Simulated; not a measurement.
Input of a run:

Contents of input:

```
crystal:
  lattice:
    - [3.747011, 0.0, 0.0]
    - [0.0, 3.747011, 0.0]
    - [0.0, 0.0, 3.607305]
  atoms:
    - { symbol: Cu, position: [0.0, 0.0, 0.0] }
    - { symbol: F, position: [0.0, 0.5, 0.0] }
    - { symbol: F, position: [0.5, 0.0, 0.0] }
hamiltonian:
  xc: pbe0
  pseudopotentials: { kind: paw }
kpoints:
  mp_grid: { grid: [6, 6, 6] }
scf:
  occupations: { method: fermi_dirac, width: 0.05 }
output:
  forces: true
  stress: true
  eigenvalues: true
```

**Question.** Predict the pressure.

**Answer.** -2.0 GPa.

**Question.** Predict the band gap on the k mesh.

**Answer.** None (metal or under the smearing width).

Stress tensor (GPa, compression positive):
```
-3.31  0.00  0.00
 0.00 -3.31  0.00
 0.00  0.00  0.73
```

Caveat: the pressure holds a Pulay correction of +0.3 GPa for the finite cutoff; an odd number of electrons without spin polarisation forces a metal; a magnetic or distorted state may lie lower; the run has no spin polarisation; the PAW data sets come from PBE, with cores solved anew for the run's functional, which leaves a small shift of forces and pressure; the thresholds are loose for stress.

Timing: the PBE0 single point behind this (3 atoms in its input) took 34 s (wall time) on one NVIDIA H100 GPU, with 2 threads of AMD EPYC 7R13 (Zen 3). The host was shared, and the program was a development build.
